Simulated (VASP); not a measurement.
# PbI2 (P-3m1) in VASP: notebook

Aim: see how the results for PbI2 move with the level of theory and the settings. Levels: LDA, PBE, PBEsol. Tasks: band structure.

Program: VASP 6.6.1. These are calculated values, not measurements. Logs are shortened: lines on timing, memory, paths and dates and some standing lists are left out, and cuts for length are marked.

## (1) Starting point

The structure is trigonal, space group P-3m1 (No. 164). The conventional cell has a = 4.555 Å, b = 4.555 Å, c = 6.977 Å, α = 90.00°, β = 90.00°, γ = 120.00°. Pb (site symmetry -3m) has 6 I at 3.21 Å as nearest neighbours. I (site symmetry 3m) has 3 Pb at 3.21 Å as nearest neighbours.

## (2) Band structure, LDA

INCAR

```
  PREC = Accurate
  ENCUT = 520
  EDIFF = 1E-7
  ISMEAR = 0
  SIGMA = 0.02
  LREAL = False
  LASPH = True
  NELM = 80
  ALGO = Normal
  ISIF = 2
  LWAVE = False
  LCHARG = False
  GGA = CA
```

KPOINTS

```
regular mesh
0
Gamma
  8 8 4
```

POSCAR

```
PbI2
1.0
    4.5550000000      0.0000000000      0.0000000000
   -2.2775000000      3.9447457142      0.0000000000
    0.0000000000      0.0000000000      6.9770000000
Pb I
1 2
Direct
    0.0000000000      0.0000000000      0.0000000000
    0.6666666667      0.3333333333      0.7350000000
    0.3333333333      0.6666666667      0.2650000000
```

KPOINTS_OPT

```
path GMKGALHA,LM,KH
15
line-mode
reciprocal
 0.0000000000  0.0000000000  0.0000000000  G
 0.5000000000  0.0000000000  0.0000000000  M

 0.5000000000  0.0000000000  0.0000000000  M
 0.3333333333  0.3333333333  0.0000000000  K

 0.3333333333  0.3333333333  0.0000000000  K
 0.0000000000  0.0000000000  0.0000000000  G

 0.0000000000  0.0000000000  0.0000000000  G
 0.0000000000  0.0000000000  0.5000000000  A

 0.0000000000  0.0000000000  0.5000000000  A
 0.5000000000  0.0000000000  0.5000000000  L

 0.5000000000  0.0000000000  0.5000000000  L
 0.3333333333  0.3333333333  0.5000000000  H

 0.3333333333  0.3333333333  0.5000000000  H
 0.0000000000  0.0000000000  0.5000000000  A

 0.5000000000  0.0000000000  0.5000000000  L
 0.5000000000  0.0000000000  0.0000000000  M

 0.3333333333  0.3333333333  0.0000000000  K
 0.3333333333  0.3333333333  0.5000000000  H
```

Potentials or basis: VASP PAW LDA potentials, release 64 (Pb_d, I).

Command:

```console
$ cat potpaw_LDA.64/Pb_d/POTCAR potpaw_LDA.64/I/POTCAR > POTCAR
$ mpirun -np 1 vasp_std > vasp.out
```

OUTCAR:

```text
PREC = Accurate
   ENCUT = 520
   EDIFF = 1E-7
   ISMEAR = 0
   LREAL = False
   LASPH = True
   NELM = 80
   ISIF = 2
   GGA = CA

 ion  position               nearest neighbor table
   1  0.000  0.000  0.000-   2 3.21   3 3.21   3 3.21   2 3.21   2 3.21   3 3.21
   2  0.667  0.333  0.735-   1 3.21   1 3.21   1 3.21
   3  0.333  0.667  0.265-   1 3.21   1 3.21   1 3.21

  LATTYP: Found a hexagonal cell.
 ALAT       =     4.5550000000
 C/A-ratio  =     1.5317233809

  Lattice vectors:

 A1 = (   4.5550000000,   0.0000000000,   0.0000000000)
 A2 = (  -2.2775000000,   3.9447457142,   0.0000000000)
 A3 = (   0.0000000000,   0.0000000000,   6.9770000000)

Analysis of symmetry for initial positions (statically):
=====================================================================
 Subroutine PRICEL returns:
 Original cell was already a primitive cell.

 Routine SETGRP: Setting up the symmetry group for a
 hexagonal supercell.

 Subroutine GETGRP returns: Found 12 space group operations
 (whereof 12 operations were pure point group operations)
 out of a pool of 24 trial point group operations.

The static configuration has the point symmetry D_3d.

Analysis of symmetry for dynamics (positions and initial velocities):
=====================================================================
 Subroutine PRICEL returns:
 Original cell was already a primitive cell.

 Routine SETGRP: Setting up the symmetry group for a
 hexagonal supercell.

 Subroutine GETGRP returns: Found 12 space group operations
 (whereof 12 operations were pure point group operations)
 out of a pool of 24 trial point group operations.

The dynamic configuration has the point symmetry D_3d.

 Subroutine INISYM returns: Found 12 space group operations
 (whereof 12 operations are pure point group operations),
 and found     1 'primitive' translations

----------------------------------------------------------------------------------------

                                     Primitive cell

  volume of cell :     125.3649

  direct lattice vectors                    reciprocal lattice vectors
     4.555000000  0.000000000  0.000000000     0.219538968  0.126750882  0.000000000
    -2.277500000  3.944745714  0.000000000     0.000000000  0.253501765  0.000000000
     0.000000000  0.000000000  6.977000000     0.000000000  0.000000000  0.143328078

  length of vectors
     4.555000000  4.555000000  6.977000000     0.253501765  0.253501765  0.143328078

  position of ions in fractional coordinates (direct lattice)
     0.000000000  0.000000000  0.000000000
     0.666666667  0.333333333  0.735000000
     0.333333333  0.666666667  0.265000000

  ion indices of the primitive-cell ions
   primitive index   ion index
                 1           1
                 2           2
                 3           3

----------------------------------------------------------------------------------------

 KPOINTS: regular mesh

Automatic generation of k-mesh.
 Grid dimensions read from file:
 generate k-points for:    8    8    4

 Generating k-lattice:

  Cartesian coordinates                     Fractional coordinates (reciprocal lattice)
     0.027442371  0.015843860  0.000000000     0.125000000  0.000000000  0.000000000
     0.000000000  0.031687721  0.000000000     0.000000000  0.125000000  0.000000000
     0.000000000  0.000000000  0.035832019     0.000000000  0.000000000  0.250000000

  Length of vectors
     0.031687721  0.031687721  0.035832019

  Shift w.r.t. Gamma in fractional coordinates (k-lattice)
     0.000000000  0.000000000  0.000000000

 Subroutine IBZKPT returns following result:
 ===========================================

 Found     35 irreducible k-points:

 Following reciprocal coordinates:
            Coordinates               Weight
  0.000000  0.000000  0.000000      1.000000
  0.125000 -0.000000  0.000000      6.000000
  0.250000 -0.000000  0.000000      6.000000
  0.375000 -0.000000  0.000000      6.000000
  0.500000 -0.000000  0.000000      3.000000
  0.125000  0.125000  0.000000      6.000000
[... 16 lines left out ...]
 -0.125000  0.500000  0.250000     12.000000
  0.250000  0.250000  0.250000     12.000000
 [... further k-points ...]
   k-points           NKPTS =     35   k-points in BZ     NKDIM =     35   number of bands    NBANDS=     18
   number of dos      NEDOS =    301   number of ions     NIONS =      3
   total plane-waves  NPLWV =  69984
   dimension x,y,z NGX =    36 NGY =   36 NGZ =   54
   dimension x,y,z NGXF=    72 NGYF=   72 NGZF=  108
   ions per type =               1   2
   NGX,Y,Z   is equivalent  to a cutoff of  13.14, 13.14, 12.87 a.u.
   NGXF,Y,Z  is equivalent  to a cutoff of  26.28, 26.28, 25.73 a.u.
 SYSTEM =  unknown system
   PREC   = accura    normal or accurate (medium, high low for compatibility)
   ISTART =      0    job   : 0-new  1-cont  2-samecut
   ICHARG =      2    charge: 1-file 2-atom 10-const
   ISPIN  =      1    spin polarized calculation?
   LNONCOLLINEAR =      F non collinear calculations
   LSORBIT =      F    spin-orbit coupling
   LASPH  =      T    aspherical Exc in radial PAW
   ENCUT  =  520.0 eV  38.22 Ry    6.18 a.u.   8.47  8.47 12.97*2*pi/ulx,y,z
   NELM   =     80;   NELMIN=  2; NELMDL= -5     # of ELM steps
   EDIFF  = 0.1E-06   stopping-criterion for ELM
   LREAL  =      F    real-space projection
   EDIFFG = 0.1E-05   stopping-criterion for IOM
   NSW    =      0    number of steps for IOM
   IBRION =     -1    ionic relax: 0-MD 1-quasi-New 2-CG
   NFREE  =      0    steps in history (QN), initial steepest desc. (CG)
   ISIF   =      2    stress and relaxation
   ISYM   =      2    0-nonsym 1-usesym 2-fastsym
   POTIM  = 0.5000    time-step for ionic-motion
   TEBEG  =    0.0;   TEEND  =   0.0 temperature during run
   PSTRESS=    0.0 pullay stress
   NELECT =      28.0000    total number of electrons
   NUPDOWN=      -1.0000    fix difference up-down
   EMIN   =  10.00;   EMAX   =-10.00  energy-range for DOS
   EFERMI =   0.00;   METHOD = LEGACY
   ISMEAR =     0;   SIGMA  =   0.02  broadening in eV -4-tet -1-fermi 0-gaus
   EFERMI_NEDOS =   21; number of points for ismear=-14 and -15
   IALGO  =     38    algorithm
   IMIX   =      4    mixing-type and parameters
     AMIX     =   0.40;   BMIX     =  1.00
     AMIX_MAG =   1.60;   BMIX_MAG =  1.00
  volume/ion in A,a.u.               =      41.79       282.00
  Fermi-wavevector in a.u.,A,eV,Ry     =   0.993273  1.877015 13.423400  0.986592
  Thomas-Fermi vector in A             =   2.125144
   LORBIT       =      0    0 simple, 1 ext, 2 COOP (PROOUT), +10 PAW based schemes
   GGA     = CA    functional components
   LHFCALC =     F    Hartree Fock is set to
   AEXX    =    0.0000 exact exchange contribution
   IVDW    =     0    specifies the selected vdW correction
   LEPSILON=     F    determine dielectric tensor
   LRPA    =     F    only Hartree local field effects (RPA)
 non-spin polarized calculation
 Gauss-broadening in eV      SIGMA  =   0.02
  energy-cutoff  :      520.00
  volume of cell :      125.36
 maximum number of plane-waves:      3422
 NGX is ok and might be reduce to    36
   NGX = 17   NGY = 17   NGZ = 25

 number of electron      28.0000001 magnetization

 Free energy of the ion-electron system (eV)
  ---------------------------------------------------
  ext. energy  EPLUGINS =         0.00000000
  ---------------------------------------------------
  free energy    TOTEN  =       -10.02774243 eV

  energy without entropy =      -10.02774243  energy(sigma->0) =      -10.02774243

 E-fermi :   2.5957     XC(G=0):  -8.5050

 val. band max:        2.4743956675   @ k =   0.0000   0.0000   0.5000
 cond. band min:       4.5025369021   @ k =   0.0000   0.0000   0.5000
 fundamental gap:      2.0281412347
 Fermi energy:         2.5957371881

 k-point     1 :       0.0000    0.0000    0.0000
  band No.  band energies     occupation
      1     -13.5948      2.00000
      2     -13.5948      2.00000
      3     -13.5748      2.00000
      4     -13.5669      2.00000
      5     -13.5669      2.00000
      6      -9.7984      2.00000
[... 10 lines left out ...]
     17       5.7234      0.00000
     18       8.6196      0.00000

 k-point     2 :       0.1250   -0.0000    0.0000
  band No.  band energies     occupation
      1     -13.6010      2.00000
      2     -13.5930      2.00000
      3     -13.5730      2.00000
      4     -13.5679      2.00000
      5     -13.5659      2.00000
      6      -9.7265      2.00000
[... 10 lines left out ...]
     17       5.8296      0.00000
     18       8.9930      0.00000

 k-point     3 :       0.2500   -0.0000    0.0000
  band No.  band energies     occupation
      1     -13.6166      2.00000
      2     -13.5899      2.00000
      3     -13.5725      2.00000
      4     -13.5658      2.00000
      5     -13.5621      2.00000
      6      -9.5311      2.00000
[... 10 lines left out ...]
     17       6.0969      0.00000
     18       8.1528      0.00000

 k-point     4 :       0.3750   -0.0000    0.0000
  band No.  band energies     occupation
      1     -13.6324      2.00000
      2     -13.5884      2.00000
      3     -13.5748      2.00000
      4     -13.5606      2.00000
      5     -13.5567      2.00000
      6      -9.2819      2.00000
[... 10 lines left out ...]
     17       6.8002      0.00000
     18       7.5841      0.00000

 k-point     5 :       0.5000   -0.0000    0.0000
  band No.  band energies     occupation
      1     -13.6390      2.00000
      2     -13.5882      2.00000
      3     -13.5757      2.00000
      4     -13.5583      2.00000
      5     -13.5541      2.00000
      6      -9.1359      2.00000
[... 10 lines left out ...]
     17       7.1358      0.00000
     18       7.3728      0.00000

 k-point     6 :       0.1250    0.1250    0.0000
  band No.  band energies     occupation
      1     -13.6106      2.00000
      2     -13.5921      2.00000
      3     -13.5703      2.00000
      4     -13.5693      2.00000
      5     -13.5629      2.00000
      6      -9.5924      2.00000
[... 307 lines left out ...]
 k-point    21 :      -0.1250    0.3750    0.2500
  band No.  band energies     occupation
      1     -13.6240      2.00000
      2     -13.5925      2.00000
      3     -13.5717      2.00000
      4     -13.5652      2.00000
      5     -13.5580      2.00000
      6      -9.3182      2.00000
[... 10 lines left out ...]
     17       6.7667      0.00000
     18       8.5686      0.00000

 k-point    22 :       0.3750    0.1250    0.2500
  band No.  band energies     occupation
      1     -13.6335      2.00000
      2     -13.5933      2.00000
      3     -13.5732      2.00000
      4     -13.5599      2.00000
      5     -13.5558      2.00000
      6      -9.1157      2.00000
[... 10 lines left out ...]
     17       6.4438      0.00000
     18       7.8944      0.00000

 k-point    23 :      -0.1250    0.5000    0.2500
  band No.  band energies     occupation
      1     -13.6335      2.00000
      2     -13.5933      2.00000
      3     -13.5732      2.00000
      4     -13.5599      2.00000
      5     -13.5558      2.00000
      6      -9.1192      2.00000
[... 10 lines left out ...]
     17       6.7726      0.00000
     18       8.0956      0.00000

 k-point    24 :       0.2500    0.2500    0.2500
  band No.  band energies     occupation
      1     -13.6256      2.00000
      2     -13.6007      2.00000
      3     -13.5682      2.00000
      4     -13.5648      2.00000
      5     -13.5565      2.00000
      6      -9.1267      2.00000
[... 10 lines left out ...]
     17       6.7744      0.00000
     18       8.5819      0.00000

 [... further k-points ...]

------------------------ aborting loop because EDIFF is reached ----------------------------------------

  FORCE on cell =-STRESS in cart. coord.  units (eV):
  Direction    XX          YY          ZZ          XY          YZ          ZX
  --------------------------------------------------------------------------------------
  -------------------------------------------------------------------------------------
  Total       -0.8115342     -0.8115342     -0.7518276      0.0000000      0.0000000      0.0000000
  in kB      -10.3714930    -10.3714930     -9.6084365      0.0000000      0.0000000      0.0000000
  external PRESSURE =     -10.1171408 kB  Pullay stress =       0.0000000 kB

 VOLUME and BASIS-vectors are now :
 -----------------------------------------------------------------------------
  energy-cutoff  :      520.00
  volume of cell :      125.36
      direct lattice vectors                 reciprocal lattice vectors
     4.555000000  0.000000000  0.000000000     0.219538968  0.126750882  0.000000000
    -2.277500000  3.944745714  0.000000000     0.000000000  0.253501765  0.000000000
     0.000000000  0.000000000  6.977000000     0.000000000  0.000000000  0.143328078

 POSITION                                       TOTAL-FORCE (eV/Angst)
 -----------------------------------------------------------------------------------
      0.00000      0.00000      0.00000         0.000000      0.000000     -0.000000
      2.27750      1.31492      5.12809         0.000000      0.000000      0.058057
     -0.00000      2.62983      1.84891        -0.000000     -0.000000     -0.058057
 -----------------------------------------------------------------------------------
    total drift:                               -0.000000     -0.000000      0.000000

  FREE ENERGIE OF THE ION-ELECTRON SYSTEM (eV)
  ---------------------------------------------------
  free  energy   TOTEN  =       -10.0277424259 eV

  energy  without entropy=      -10.0277424259  energy(sigma->0) =      -10.02774243
```

Run time: 3.1 min. Hardware: 1 thread of Intel Xeon Platinum 8559C (Emerald Rapids), shared host; peak memory 0.29 GiB.

Results:

| Item | Value |
| --- | --- |
| Free energy | -10.0277 eV |
| Pressure | -1.0 GPa |
| Largest force | 0.058 eV/Å |
| Band gap on the k mesh | 2.03 eV, direct |
| Band gap along the path | 2.03 eV, direct |

Forces in eV/Å, atoms in the order of the input:
```
Pb   0.000  0.000  0.000
I    0.000  0.000  0.058
I    0.000  0.000 -0.058
```

Stress tensor (GPa, compression positive):
```
-1.04  0.00  0.00
 0.00 -1.04  0.00
 0.00  0.00 -0.96
```

Levels at the corners of the path, in eV from the valence-band top:
| point | band 11 | band 12 | band 13 | band 14 | band 15 | band 16 | band 17 | band 18 |
| --- | --- | --- | --- | --- | --- | --- | --- | --- |
| Γ | -1.02 | -0.92 | -0.92 | -0.70 | 2.30 | 3.25 | 3.25 | 6.15 |
| M | -2.11 | -1.60 | -0.76 | -0.38 | 2.71 | 3.60 | 4.66 | 4.90 |
| M | -2.11 | -1.60 | -0.76 | -0.38 | 2.71 | 3.60 | 4.66 | 4.90 |
| K | -2.36 | -1.64 | -1.64 | -0.72 | 4.21 | 4.21 | 4.50 | 6.21 |
| K | -2.36 | -1.64 | -1.64 | -0.72 | 4.21 | 4.21 | 4.50 | 6.21 |
| Γ | -1.02 | -0.92 | -0.92 | -0.70 | 2.30 | 3.25 | 3.25 | 6.15 |
| Γ | -1.02 | -0.92 | -0.92 | -0.70 | 2.30 | 3.25 | 3.25 | 6.15 |
| A | -1.16 | -0.74 | -0.74 | 0.00 | 2.03 | 3.06 | 3.06 | 6.22 |
| A | -1.16 | -0.74 | -0.74 | 0.00 | 2.03 | 3.06 | 3.06 | 6.22 |
| L | -1.75 | -1.37 | -1.14 | -0.66 | 3.09 | 3.63 | 4.07 | 5.67 |
| L | -1.75 | -1.37 | -1.14 | -0.66 | 3.09 | 3.63 | 4.07 | 5.67 |
| H | -2.72 | -0.76 | -0.76 | -0.08 | 3.24 | 3.24 | 4.06 | 6.81 |
| H | -2.72 | -0.76 | -0.76 | -0.08 | 3.24 | 3.24 | 4.06 | 6.81 |
| A | -1.16 | -0.74 | -0.74 | 0.00 | 2.03 | 3.06 | 3.06 | 6.22 |
| L | -1.75 | -1.37 | -1.14 | -0.66 | 3.09 | 3.63 | 4.07 | 5.67 |
| M | -2.11 | -1.60 | -0.76 | -0.38 | 2.71 | 3.60 | 4.66 | 4.90 |
| K | -2.36 | -1.64 | -1.64 | -0.72 | 4.21 | 4.21 | 4.50 | 6.21 |
| H | -2.72 | -0.76 | -0.76 | -0.08 | 3.24 | 3.24 | 4.06 | 6.81 |

Caveat: spin-orbit coupling is left out, which as a rule narrows the gap of such compounds by several tenths of an eV.

## (3) Band structure, PBE

INCAR: that of step 2 with these lines changed.

```diff
@@ -12,2 +12,2 @@
   LCHARG = False
-  GGA = CA
+  GGA = PE
```

KPOINTS is that of step 2.

POSCAR is that of step 2.

KPOINTS_OPT is that of step 2.

Potentials or basis: VASP PAW PBE potentials, release 64 (Pb_d, I).

Command:

```console
$ cat potpaw_PBE.64/Pb_d/POTCAR potpaw_PBE.64/I/POTCAR > POTCAR
$ mpirun -np 1 vasp_std > vasp.out
```

It took 3.8 min on 1 thread of Intel Xeon Platinum 8559C (Emerald Rapids), shared host; peak memory 0.33 GiB.

The run converged. Its results:

| Quantity | Value |
| --- | --- |
| Free energy | -8.5512 eV |
| Pressure | 1.8 GPa |
| Largest force | 0.171 eV/Å |
| Band gap on the k mesh | 2.22 eV, direct |
| Band gap along the path | 2.22 eV, direct |

Forces in eV/Å, atoms in the order of the input:
```
Pb   0.000  0.000  0.000
I    0.000  0.000 -0.171
I    0.000  0.000  0.171
```

Stress tensor (GPa, compression positive):
```
1.79 0.00 0.00
0.00 1.79 0.00
0.00 0.00 1.87
```

Levels at the corners of the path, in eV from the valence-band top:
| point | band 12 | band 13 | band 14 | band 15 | band 16 | band 17 |
| --- | --- | --- | --- | --- | --- | --- |
| Γ | -0.94 | -0.94 | -0.71 | 2.46 | 3.35 | 3.35 |
| M | -1.57 | -0.78 | -0.38 | 2.87 | 3.70 | 4.75 |
| M | -1.57 | -0.78 | -0.38 | 2.87 | 3.70 | 4.75 |
| K | -1.62 | -1.62 | -0.69 | 4.31 | 4.31 | 4.59 |
| K | -1.62 | -1.62 | -0.69 | 4.31 | 4.31 | 4.59 |
| Γ | -0.94 | -0.94 | -0.71 | 2.46 | 3.35 | 3.35 |
| Γ | -0.94 | -0.94 | -0.71 | 2.46 | 3.35 | 3.35 |
| A | -0.76 | -0.76 | 0.00 | 2.22 | 3.17 | 3.17 |
| A | -0.76 | -0.76 | 0.00 | 2.22 | 3.17 | 3.17 |
| L | -1.35 | -1.14 | -0.66 | 3.24 | 3.74 | 4.16 |
| L | -1.35 | -1.14 | -0.66 | 3.24 | 3.74 | 4.16 |
| H | -0.77 | -0.77 | -0.08 | 3.37 | 3.37 | 4.17 |
| H | -0.77 | -0.77 | -0.08 | 3.37 | 3.37 | 4.17 |
| A | -0.76 | -0.76 | 0.00 | 2.22 | 3.17 | 3.17 |
| L | -1.35 | -1.14 | -0.66 | 3.24 | 3.74 | 4.16 |
| M | -1.57 | -0.78 | -0.38 | 2.87 | 3.70 | 4.75 |
| K | -1.62 | -1.62 | -0.69 | 4.31 | 4.31 | 4.59 |
| H | -0.77 | -0.77 | -0.08 | 3.37 | 3.37 | 4.17 |

Caveat: spin-orbit coupling is left out, which as a rule narrows the gap of such compounds by several tenths of an eV; this functional lacks dispersion, which binds the layers, so the pressure and a relaxed spacing across them are unreliable.

(Continued in part 2 of 2.)
